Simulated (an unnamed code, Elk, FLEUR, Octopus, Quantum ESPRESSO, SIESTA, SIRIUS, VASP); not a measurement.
## GaN: programs and potentials compared

```
Ga N
1.0
     0.00000    2.25350    2.25350
     2.25350    0.00000    2.25350
     2.25350    2.25350    0.00000
Ga N
1 1
Direct
  0.00000 0.00000 0.00000
  0.25000 0.25000 0.25000
```

The cell is a database's computed one, not the measured one.

Alike in all runs: task single point; functional PBEsol; k mesh 10 × 10 × 10; occupations fermi-dirac, width 0.05 eV; no spin polarisation; no spin-orbit coupling. Pressure is positive in compression and, in plane waves, holds the error of the finite cutoff.

```csv
program and potentials,plane-wave cutoff (eV),notes,band gap (eV),pressure (GPa)
"SIRIUS, PseudoDojo 0.4.1 PBEsol standard (scalar relativistic)",1152,9 valence electrons an atom on average,1.71,-0.93
"Elk, all-electron APW+lo, large basis",-,-,1.68,-
"unnamed code, all-electron LAPW, scalar-relativistic",-,-,1.68,-1.12
"Quantum ESPRESSO, GBRV 1.5 PBEsol",762,12 valence electrons an atom on average,1.69,-0.68
"Octopus, pseudodojo_pbesol (PseudoDojo 0.4, PBEsol)",-,9 valence electrons an atom on average,1.70,-
"VASP, PBE PAW files Ga_d, N, 520 eV",520,potentials made for PBE; 9 valence electrons an atom on average,1.68,-1.31
"FLEUR, all-electron, FLAPW",-,-,1.68,-
"SIESTA, files PseudoDojo sr-pbesol-0.4.1-standard, DZP (energy shift 0.003 Ry; two zetas on semicore shells)",-,atomic basis; 9 valence electrons an atom on average,1.80,1.42
```

The band gap spans 1.68 (Elk, all-electron APW+lo, large basis) to 1.80 eV (SIESTA, files PseudoDojo sr-pbesol-0.4.1-standard, DZP (energy shift 0.003 Ry; two zetas on semicore shells)), with all-electron results at 1.68. The pressure spans -1.31 (VASP, PBE PAW files Ga_d, N, 520 eV) to 1.42 GPa (SIESTA, files PseudoDojo sr-pbesol-0.4.1-standard, DZP (energy shift 0.003 Ry; two zetas on semicore shells)), with all-electron results at -1.12. Rows in atomic bases carry the error of their basis and grid, which can be large.

The functional is the same throughout but for its coding, so the spread measures potentials, basis and numerics; runs on potential files found faulty are left out.

Time and hardware:

- unnamed code: 37 s of wall time on 1 thread of an Intel Xeon at 2.5 GHz (Skylake/Cascade Lake), started by `dft run input.yaml --threads 1 --pin off --max-ram 3072MiB --backend cpu --events-out ev --progress --plain --runs-dir out`.

Each run was timed once on a shared host, so it is rough. A time includes anything else that the run computed. The unnamed code was a development build. Quantum ESPRESSO was version 7.5.
